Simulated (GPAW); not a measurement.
# GaGeTe (R-3m) in GPAW: equation of state with LDA

Aim: the equation of state of GaGeTe with LDA.

Program: GPAW 26.7.0. These are calculated values, not measurements. Logs are shortened: lines on timing, memory, paths and dates and some standing lists are left out, and cuts for length are marked. The log counts tension as positive stress, the text compression.

### 1 The structure

It takes space group R-3m (No. 166, trigonal). Conventional cell: a = 4.072 Å, b = 4.072 Å, c = 36.015 Å, α = 90.00°, β = 90.00°, γ = 120.00°. Te (site symmetry 3m) has 3 Ga at 2.67 Å as nearest neighbours. Ge (site symmetry 3m) is surrounded by 1 Ga at 2.44 Å and 3 Ge at 2.48 Å. Ga (site symmetry 3m) is surrounded by 1 Ge at 2.44 Å and 3 Te at 2.67 Å.

The cell is a database's computed one.

### 2 Equation of state, LDA

Input file run.py:

```python
from ase import Atoms
from ase.eos import EquationOfState
from ase.io import Trajectory
from ase.units import GPa
from ase.parallel import parprint
from gpaw import GPAW, PW

atoms = Atoms(['Te', 'Te', 'Ge', 'Ge', 'Ga', 'Ga'],
              cell=[[2.0360825463, 1.1755328062, 12.0049082522],
                    [-2.0360825463, 1.1755328062, 12.0049082522],
                    [0.0, -2.3510656124, 12.0049082522]],
              scaled_positions=[[0.88636525, 0.88636525, 0.88636525],
                                [0.11363475, 0.11363475, 0.11363475],
                                [0.67776313, 0.67776313, 0.67776313],
                                [0.32223687, 0.32223687, 0.32223687],
                                [0.74540703, 0.74540703, 0.74540703],
                                [0.25459297, 0.25459297, 0.25459297]],
              pbc=True)

traj = Trajectory('eos.traj', 'w')
volumes, energies = [], []
for x in [0.94, 0.96, 0.98, 1.0, 1.02, 1.04, 1.06]:
    a = atoms.copy()
    a.set_cell(atoms.cell * x**(1 / 3), scale_atoms=True)
    calc = GPAW(mode=PW(600),
                xc='LDA',
                kpts={'size': (5, 5, 5), 'gamma': True},
                occupations={'name': 'fermi-dirac', 'width': 0.05},
                nbands=27,
                convergence={'density': 1e-05, 'energy': 1e-05},
                maxiter=150,
                txt=f'eos-{x:.2f}.txt')
    a.calc = calc
    energies.append(a.get_potential_energy(force_consistent=True))
    volumes.append(a.get_volume())
    p = -a.get_stress()[:3].mean() / GPa
    calc.write(f'eos-{x:.2f}.gpw')
    traj.write(a)
    parprint(f'{x:.2f} {volumes[-1]:10.4f} A^3 {energies[-1]:14.6f} eV {p:9.3f} GPa', flush=True)

v0, e0, B = EquationOfState(volumes, energies, eos='birchmurnaghan').fit()
parprint(f'V0 = {v0:.4f} A^3, E0 = {e0:.6f} eV, B0 = {B / GPa:.2f} GPa')
```

Potentials or basis: the program's PAW data sets (release 1.2.1) made for this functional, pw.

Run with:

```console
> OMP_NUM_THREADS=1 mpirun -n 4 gpaw python run.py
```

Standard output:

```text
__  _  _
 | _ |_)|_||  |
 |__||  | ||/\| - 26.7.0

Input parameters:
  mode=PW(ecut=600.0),
  convergence={'density': 1e-05, 'energy': 1e-05},
  kpts=MonkhorstPack(size=(5, 5, 5), gamma=True),
  maxiter=150,
  nbands=27,
  occupations=Occupations(name='fermi-dirac', width=0.05),
  xc=XC(name='LDA')

Diagonalizing LCAO Hamiltonian
Converting LCAO to pw mode

       Te

       Ga

       Ge

       Ge

       Ga

       Te

Atoms  # Å, Bohr magnetons
|   | symbol |         x |         y |         z |    initial magnetic moments |
|---|--------|-----------|-----------|-----------|-----------------------------|
| 0 |     Te | -0.000000 |  0.000000 | 31.490767 | ( 0.0000,  0.0000,  0.0000) |
| 1 |     Te | -0.000000 | -0.000000 |  4.037213 | ( 0.0000,  0.0000,  0.0000) |
| 2 |     Ge |  0.000000 | -0.000000 | 24.079555 | ( 0.0000,  0.0000,  0.0000) |
| 3 |     Ge |  0.000000 |  0.000000 | 11.448425 | ( 0.0000,  0.0000,  0.0000) |
| 4 |     Ga | -0.000000 | -0.000000 | 26.482806 | ( 0.0000,  0.0000,  0.0000) |
| 5 |     Ga | -0.000000 | -0.000000 |  9.045174 | ( 0.0000,  0.0000,  0.0000) |

Unit cell  # Å
| periodic |         x |         y |         z |   lengths |    angles |
|----------|-----------|-----------|-----------|-----------|-----------|
|      yes |  2.008565 |  1.159645 | 11.842660 | 12.067630 | 19.162066 |
|      yes | -2.008565 |  1.159645 | 11.842660 | 12.067630 | 19.162066 |
|      yes |  0.000000 | -2.319291 | 11.842660 | 12.067630 | 19.162066 |

Number of symmetries: 12
Symmetry operations  # r_c * U_cc + t_c -> r_c
|    | kind |            matrix            |
|----|------|------------------------------|
|  0 |  E   |  1, 0, 0,  0, 1, 0,  0, 0, 1 |
|  1 |  σ   |  1, 0, 0,  0, 0, 1,  0, 1, 0 |
|  2 |  σ   |  0, 1, 0,  1, 0, 0,  0, 0, 1 |
|  3 |  C3  |  0, 1, 0,  0, 0, 1,  1, 0, 0 |
|  4 |  C3  |  0, 0, 1,  1, 0, 0,  0, 1, 0 |
|  5 |  σ   |  0, 0, 1,  0, 1, 0,  1, 0, 0 |
|  6 |  C2  |  0, 0,-1,  0,-1, 0, -1, 0, 0 |
|  7 |  S6  |  0, 0,-1, -1, 0, 0,  0,-1, 0 |
|  8 |  S6  |  0,-1, 0,  0, 0,-1, -1, 0, 0 |
|  9 |  C2  |  0,-1, 0, -1, 0, 0,  0, 0,-1 |
| 10 |  C2  | -1, 0, 0,  0, 0,-1,  0,-1, 0 |
| 11 |  i   | -1, 0, 0,  0,-1, 0,  0, 0,-1 |

BZ-sampling:
  Number of BZ points: 125
  Number of IBZ points: 19

  Monkhorst-Pack size: [5, 5, 5]
  Monkhorst-Pack shift: [0, 0, 0]

K-points  # in reciprocal-cell coordinates
|     |                                coordinates |     weight |
|-----|--------------------------------------------|------------|
|   0 | (  0.00000000,   0.00000000,   0.00000000) | 0.00800000 |
|   1 | (  0.20000000,   0.00000000,  -0.20000000) | 0.04800000 |
|   2 | (  0.20000000,   0.00000000,   0.00000000) | 0.04800000 |
|   3 | (  0.20000000,   0.20000000,  -0.20000000) | 0.04800000 |
|   4 | (  0.20000000,   0.20000000,   0.00000000) | 0.04800000 |
|   5 | (  0.20000000,   0.20000000,   0.20000000) | 0.01600000 |
|   6 | (  0.40000000,  -0.20000000,  -0.20000000) | 0.04800000 |
|   7 | (  0.40000000,   0.00000000,  -0.40000000) | 0.04800000 |
|   8 | (  0.40000000,   0.00000000,  -0.20000000) | 0.09600000 |
|   9 | (  0.40000000,   0.00000000,   0.00000000) | 0.04800000 |
| ... |                                            |            |
|  18 | (  0.40000000,   0.40000000,   0.40000000) | 0.01600000 |

Plane wave coefficients: 5552
Cutoff: 600.0 eV

Spin-components: 1 (collinear spins)
Bands:           27
Projectors:      30
Spin-degeneracy: 2
Datatype:        complex128

Parallelization:
  kpt:    4
  domain: 1
  band:   1

Density:
  Valence electrons: 26.0
  Components: 1
  Grid points: [70 70 70]
  Charge: 0.0  # |e|

Potential:
  Grid points: [70 70 70]

species:
  Te:
    name:    Tellurium
    Z:       52.0
    valence: 6
    core:    46
    charge:  0.0  # [|e|]
    compensation charges:
      type: gauss
      rc: 0.36  # [Å]
      lmax: 2
    cutoffs:
      filter: 2.09  # [Å]
      core: 3.17  # [Å]
    projectors
    | kind |    occ | energy [eV] | rcut [Å] |
    |------|--------|-------------|----------|
    |   5s |  2.000 |     -15.337 |    1.180 |
    |   5p |  4.000 |      -6.113 |    1.196 |
    |    s |        |      11.875 |    1.180 |
    |    p |        |      21.098 |    1.196 |
    |    d |        |       0.000 |    1.238 |

    Using partial waves for Te as LCAO basis

  Ge:
    name:    Germanium
    Z:       32.0
    valence: 4
    core:    28
    charge:  0.0  # [|e|]
    compensation charges:
      type: gauss
      rc: 0.32  # [Å]
      lmax: 2
    cutoffs:
      filter: 1.77  # [Å]
      core: 3.42  # [Å]
    projectors
    | kind |    occ | energy [eV] | rcut [Å] |
    |------|--------|-------------|----------|
    |   4s |  2.000 |     -11.940 |    1.005 |
    |   4p |  2.000 |      -4.047 |    1.005 |
    |    s |        |      15.272 |    1.005 |
    |    p |        |      23.164 |    1.005 |
    |    d |        |       0.000 |    1.005 |

    Using partial waves for Ge as LCAO basis

  Ga:
    name:    Gallium
    Z:       31.0
    valence: 3
    core:    28
    charge:  0.0  # [|e|]
    compensation charges:
      type: gauss
      rc: 0.37  # [Å]
      lmax: 2
    cutoffs:
      filter: 2.06  # [Å]
      core: 4.17  # [Å]
    projectors
    | kind |    occ | energy [eV] | rcut [Å] |
    |------|--------|-------------|----------|
    |   4s |  2.000 |      -9.167 |    1.164 |
    |   4p |  1.000 |      -2.734 |    1.164 |
    |    s |        |      18.045 |    1.164 |
    |    p |        |      24.478 |    1.164 |
    |    d |        |       0.000 |    1.164 |

    Using partial waves for Ga as LCAO basis

Reference energy: -588926.739921  # eV

eigensolver:
  PPCG
  Converge bands: occupied
  niter=2

density mixing:
  MSR1-Mixer
  Pratt-step length: 0.05
  Maximum mixing coefficient: 0.75
  Old densities: 10
  SVD Regularization: 0.005
  Good broyden scale: 1.0
  Trust region scale: 1.0
  Backstep threshold: 4.0
  History deletion threshold: 6.0
  Fourier metric: weight=20.0, sigma=0.015

occupation numbers:
  Fermi-Dirac:
    width: 0.0500  # eV

poisson solver:
  ecut: 4800.0  # eV

xc functional:
  name: None

convergence criteria:
- Maximum integral of absolute [dens]ity change: 1e-05 electrons / valence electron
- Maximum [total energy] change in last 3 cyles: 1e-05 eV / valence electron
- Maximum integral of absolute [eigenst]ate change: 4e-08 eV^2 / valence electron
maximum number of iterations: 150

SCF iterations
|iter     | |      energy | eigst |  dens |
|---------|-|-------------|-------|-------|
|iter:   1| |  -26.854730 | -0.34 |       |
|iter:   2| |  -26.755110 | -2.24 | -0.98 |
|iter:   3| |  -26.736137 | -2.42 | -1.00 |
|iter:   4| |  -26.461567 | -2.64 | -1.26 |
|iter:   5| |  -26.458779 | -4.10 | -1.99 |
|iter:   6| |  -26.458762 | -5.34 | -2.58 |
|iter:   7| |  -26.458721c| -6.22 | -2.99 |
|iter:   8| |  -26.458722c| -7.52c| -3.57 |
|iter:   9| |  -26.458722c| -7.91c| -4.33 |
|iter:  10| |  -26.458722c| -8.55c| -5.08c|

Converged in 10 steps
Energy contributions relative to reference atoms: (reference = -588926.739921)

Energy contributions:
  Kinetic:          77.861145
  Coulomb:         -70.183221
  Zero:              0.291372
  External:          0.000000
  Xc:              -34.427945
  Entropy:          -0.000145
  Spinorbit:         0.000000
  ----------------------------
  Free energy:     -26.458794
  Extrapolated:    -26.458722

dipole moment: (0.000000, 0.000000, 0.000681)  # |e|*Ang

Fermi level: 4.884
Eigenvalues  # (at kpt = [0.000, 0.000, 0.000])
| band index |      eig [eV] | occ [0-2] |
|------------|---------------|-----------|
|          0 |        -8.187 |     2.000 |
|        ... |               |           |
|          5 |         2.096 |     2.000 |
|          6 |         3.463 |     2.000 |
|          7 |         3.463 |     2.000 |
|          8 |         3.623 |     2.000 |
|          9 |         3.623 |     2.000 |
|         10 |         3.679 |     2.000 |
[... 8 lines left out ...]
|         19 |         8.425 |     0.000 |
|         20 |         8.819 |     0.000 |
|        ... |               |           |
|         26 |        12.424 |     0.000 |

Gap: 0.557 eV
Transition (v -> c):
  (s=0, k=18, n=12, [0.40, 0.40, 0.40]) -> (s=0, k=18, n=13, [0.40, 0.40, 0.40])
No difference between direct/indirect transitions

Stress tensor  # eV/Ang^3
|         x |         y |         z |
|-----------|-----------|-----------|
| -0.002200 | -0.000000 | -0.000000 |
| -0.000000 | -0.002200 |  0.000000 |
| -0.000000 |  0.000000 | -0.000229 |

# Writing to eos-0.96.gpw (mode='')
```

stdout:

```text
<dir> UserWarning: The angles between your unit-cell vectors are 19.2, 19.2 and 19.2 degrees.  Results may be wrong!  Please Niggli-reduce your unit-cell so that the angles are closer to 90 degrees:

  from ase.build import niggli_reduce
  niggli_reduce(atoms)

  warnings.warn(
<dir> UserWarning: The angles between your unit-cell vectors are 19.2, 19.2 and 19.2 degrees.  Results may be wrong!  Please Niggli-reduce your unit-cell so that the angles are closer to 90 degrees:

  from ase.build import niggli_reduce
  niggli_reduce(atoms)

  warnings.warn(
<dir> UserWarning: The angles between your unit-cell vectors are 19.2, 19.2 and 19.2 degrees.  Results may be wrong!  Please Niggli-reduce your unit-cell so that the angles are closer to 90 degrees:

  from ase.build import niggli_reduce
  niggli_reduce(atoms)

  warnings.warn(
<dir> UserWarning: The angles between your unit-cell vectors are 19.2, 19.2 and 19.2 degrees.  Results may be wrong!  Please Niggli-reduce your unit-cell so that the angles are closer to 90 degrees:

  from ase.build import niggli_reduce
  niggli_reduce(atoms)

  warnings.warn(
0.94   162.0571 A^3     -26.439901 eV     1.502 GPa
0.96   165.5051 A^3     -26.458794 eV     0.247 GPa
0.98   168.9532 A^3     -26.452233 eV    -0.866 GPa
1.00   172.4012 A^3     -26.423115 eV    -1.852 GPa
1.02   175.8492 A^3     -26.373989 eV    -2.725 GPa
1.04   179.2972 A^3     -26.307176 eV    -3.498 GPa
1.06   182.7452 A^3     -26.224690 eV    -4.182 GPa
V0 = 166.2820 A^3, E0 = -26.459433 eV, B0 = 55.46 GPa
```

It took 5.9 min on 4 MPI ranks of Intel Xeon 6975P-C (Granite Rapids), shared host; peak memory 1.5 GiB.

Results:

```yaml
Equilibrium_volume: 27.71 Å³/atom
Bulk_modulus_at_fixed_shape_and_positions: 55 GPa
Pressure_derivative_of_the_bulk_modulus: 4.8
```

Energy against volume, from the lowest point:
| volume (Å³/atom) | energy (meV/atom) |
| --- | --- |
| 27.010 | 3.15 |
| 27.584 | 0.00 |
| 28.159 | 1.09 |
| 28.734 | 5.95 |
| 29.308 | 14.13 |
| 29.883 | 25.27 |
| 30.458 | 39.02 |

Caveat: the cell was scaled at fixed shape and fractional positions, which overstates the stiffness of a crystal with free parameters, most of all of layers and chains; the program warned that so skewed a cell can give wrong results. The run has no spin-orbit coupling, so splittings on Te are missing.
